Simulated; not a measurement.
## What moves the field gradients of K2PbS2O8?

Cell of run 1: a COD entry.

Space group R-3m:H (No. 166); a = 5.4970, c = 20.8640 Å, γ = 120.00°.

```csv
site,Wyckoff,site symmetry,x,y,z
K,6c,3m,0.0000,0.0000,0.7983
Pb,3a,-3m,0.0000,0.0000,0.0000
S,6c,3m,0.0000,0.0000,0.4033
O6,6c,3m,0.0000,0.0000,0.3330
O8,18h,.m,0.2960,0.1480,0.4270
```

One atom of each set is listed; the run and its k-mesh use a cell of 13 atoms with edges of 7.64, 7.64, 7.64 Å.

Relaxed positions (PBE, cell held):

K (0.0000, 0.0000, 0.7980)
Pb (0.0000, 0.0000, 0.0000)
S (0.0000, 0.0000, 0.4025)
O6 (0.0000, 0.0000, 0.3313)
O8 (0.2966, 0.1483, 0.4271)

All runs are DFT with the program (plane waves and PAW, scalar-relativistic unless spin–orbit coupling is named, Γ-centred meshes, Fermi–Dirac smearing where given) in this cell.

Run 1: PBE, atoms as given; 420 eV, 5×5×5 k-points, smearing 0.02 eV.
Run 2: PBE, atoms relaxed; 420 eV, 5×5×5 k-points, smearing 0.02 eV.
Run 3: r2SCAN, at the relaxed atoms; 500 eV, 5×5×5 k-points, smearing 0.02 eV.

**Question.** What does each run give, and what moves the gradients most?

**Answer.** 

```tsv
run	Pb V_zz (η)	S V_zz (η)	O6 V_zz (η)	O8 V_zz (η)
1	-16.88 (0.00)	-0.91 (0.00)	12.45 (0.00)	12.98 (0.09)
2	-17.02 (0.00)	-0.68 (0.00)	13.13 (0.00)	13.29 (0.10)
3	-16.18 (0.00)	-0.69 (0.00)	13.56 (0.00)	13.79 (0.09)
```

V_zz in 10²¹ V/m²; 4 of the 5 sets of like atoms are followed. Against run 1, the gradient tensors on these sites move by at most 0.82 in run 2 (O8), 1.22 in run 3 (O8). Taken one at a time, the functional (r2SCAN with its higher cutoff) moves the tensors on these sites by up to 0.83 (largest principal value of the change, on Pb), the positions of the atoms (as given or relaxed) by 0.82 (O8).

Leaving out spin–orbit coupling shifts gradients on Pb by a few per cent, and by more where contributions nearly cancel. In runs 1, 3 the atoms aren't at the calculated equilibrium (largest force 1.1, 0.68 eV/Å).

Cost: 3 timed runs behind this (inputs of 13 atoms) needed 17 to 59 s of wall time each, on one thread of Arm Neoverse V2. Launch command: `dft run input.yaml --threads 1 --pin off --max-ram 2560MiB --backend cpu --events-out ev --progress --plain --runs-dir out`. The hosts were shared with other jobs. The program was a development build.
